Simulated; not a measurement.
I need a band structure of SrGa2H2, space group P-3m1. Use the program's Python interface. Level of theory: PBEsol, PAW, cutoff 463 eV, 6×6×5 k-points, Gaussian smearing of 0.1 eV.

`srga2h2.extxyz`
```text
5
Lattice="4.3932 0.0 0.0 -2.1966 3.8046228 0.0 0.0 0.0 4.699" Properties=species:S:1:pos:R:3 pbc="T T T"
Sr    0.00000000    0.00000000    0.00000000
Ga   -0.00000000    2.53641520    2.18785440
Ga    2.19660000    1.26820760    2.51114560
H    -0.00000000    2.53641520    0.50138330
H     2.19660000    1.26820760    4.19761670
```

The script, `srga2h2_bands.py`:
```python
'''Bands of SrGa2H2 along a path through the zone.'''

import json
import sys

import dft as az
import matplotlib.pyplot as plt
import numpy as np


def main() -> None:
    structure = az.Crystal.from_extxyz('srga2h2.extxyz')

    # vertices of the path, as fractions of the reciprocal vectors
    path = [
        ('G', (0.0, 0.0, 0.0)),
        ('M', (0.5, 0.0, 0.0)),
        ('K', (0.33333, 0.33333, 0.0)),
        ('G', (0.0, 0.0, 0.0)),
        ('A', (0.0, 0.0, 0.5)),
        ('L', (0.5, 0.0, 0.5)),
        ('H', (0.33333, 0.33333, 0.5)),
    ]
    model = (
        structure.calculation()
        .functional('pbesol')
        .pseudopotentials('paw')
        .basis(34 * az.Ry)
        .kpoints(6, 6, 5)
        .occupations('Gaussian')
        .scf(max_iterations=85)
        .band_structure([point for _, point in path], intervals=10)
        .scf(extra_bands=6)
        .band_table()
    )
    try:
        result = model.run(threads=1)
    except az.NonConvergedError as error:
        sys.exit(f'no convergence: {error}')
    except az.RefusalError as error:
        sys.exit(f'input refused: {error}')
    rep = result.report

    for key in ('converged', 'n_iterations', 'n_electrons', 'n_kpoints', 'n_pw', 'n_symmetry_ops', 'free_energy_ev', 'fermi_energy_ev'):
        print(f'{key:18s} {rep[key]}')

    keep = ['free_energy_ev', 'energy_sigma0_ev', 'fermi_energy_ev', 'n_iterations', 'converged', 'magnetization_mub', 'n_kpoints']
    with open('srga2h2.json', 'w') as handle:
        json.dump({key: rep[key] for key in keep}, handle, indent=1)

    print('band  energy (eV)  occupation, at k =', rep['kpoints_frac'][0])
    for band, (e, occ) in enumerate(zip(rep['eigenvalues_ev'][0], rep['occupations'][0]), start=1):
        print(f'{band:4d} {e:12.4f} {occ:9.4f}')

    bands = result.band_structure()
    fermi = bands.fermi_energy_ev
    print(f'zero of the bands: {fermi:.3f} eV, the Fermi level found on the SCF mesh')
    reciprocal = 2 * np.pi * np.linalg.inv(result.lattice.cell_ang).T
    steps = np.linalg.norm(np.diff(bands.kpoints_frac @ reciprocal, axis=0), axis=1)
    distance = np.concatenate([[0], np.cumsum(steps)])
    fig, ax = plt.subplots(figsize=(5, 4))
    for channel, colour in zip(bands.channels, ('C0', 'C3')):
        ax.plot(distance, channel.eigenvalues_ev - fermi, colour, lw=1)
    ax.set_xticks(distance[::10], [label for label, _ in path])
    ax.set(ylim=(-6, 6), ylabel='E - E_F (eV)', xlim=(0, distance[-1]))
    ax.grid(axis='x')
    fig.savefig('bands.png', dpi=100)
    first = bands.channels[0].eigenvalues_ev - fermi
    near = np.argsort(np.abs(first.mean(axis=0)))[:4]
    for band in sorted(near):
        print(f'band {band + 1}: {first[:, band].min():.3f} to {first[:, band].max():.3f} eV')


if __name__ == '__main__':
    main()
```

```console
$ python srga2h2_bands.py
converged          True
n_iterations       7
n_electrons        38.0
n_kpoints          27
n_pw               1775
n_symmetry_ops     12
free_energy_ev     -11012.173364912358
fermi_energy_ev    8.66139855468732
band  energy (eV)  occupation, at k = [0.0, 0.0, 0.0]
   1     -27.1297    2.0000
   2      -9.2121    2.0000
   3      -9.1316    2.0000
   4      -9.1316    2.0000
   5      -6.4807    2.0000
   6      -6.3498    2.0000
   7      -6.3498    2.0000
   8      -6.3481    2.0000
   9      -6.3481    2.0000
  10      -6.2405    2.0000
  11      -6.1517    2.0000
  12      -6.1517    2.0000
  13      -6.1347    2.0000
  14      -6.1347    2.0000
  15      -1.5054    2.0000
  16       3.8082    2.0000
  17       5.0297    2.0000
  18       7.9525    2.0000
  19       7.9525    2.0000
  20       8.6931    0.6540
  21      12.0427    0.0000
  22      12.0427    0.0000
  23      12.3161    0.0000
  24      12.5699    0.0000
  25      12.5699    0.0000
zero of the bands: 8.661 eV, the Fermi level found on the SCF mesh
band 18: -4.350 to 0.284 eV
band 19: -2.675 to 0.284 eV
band 20: -0.312 to 2.423 eV
band 21: 0.882 to 3.967 eV
```

`srga2h2.json`, as written:
```json
{
 "free_energy_ev": -11012.173364912358,
 "energy_sigma0_ev": -11012.172699428587,
 "fermi_energy_ev": 8.66139855468732,
 "n_iterations": 7,
 "converged": true,
 "magnetization_mub": 0.0,
 "n_kpoints": 27
}
```

Caveats:
- Absolute energies stand on the zero of these potentials, so only differences at equal settings mean something. A total without «per atom» is that of the cell as typed.
- The computed bands are complete only to about 2.5 eV above the Fermi level.
- The mesh is modest for a metal, so energies can be off by several to tens of meV an atom and pressures by half a GPa or more; differences at equal mesh fare better.
- Only differences from the Fermi energy are physical; the zero of the scale is a convention.
- The structure is a deposited one; some such entries were measured under pressure or heat, so a shift against it needn't be the functional's error alone.
- Gaps and levels are Kohn-Sham values on a finite set of k-points, without spin-orbit coupling.
- Run time: 6.5 s on 1 thread of Arm Neoverse V2 (shared host), peak memory 0.44 GiB.

(Lines on the test bed's own set-up are left out of the output.)
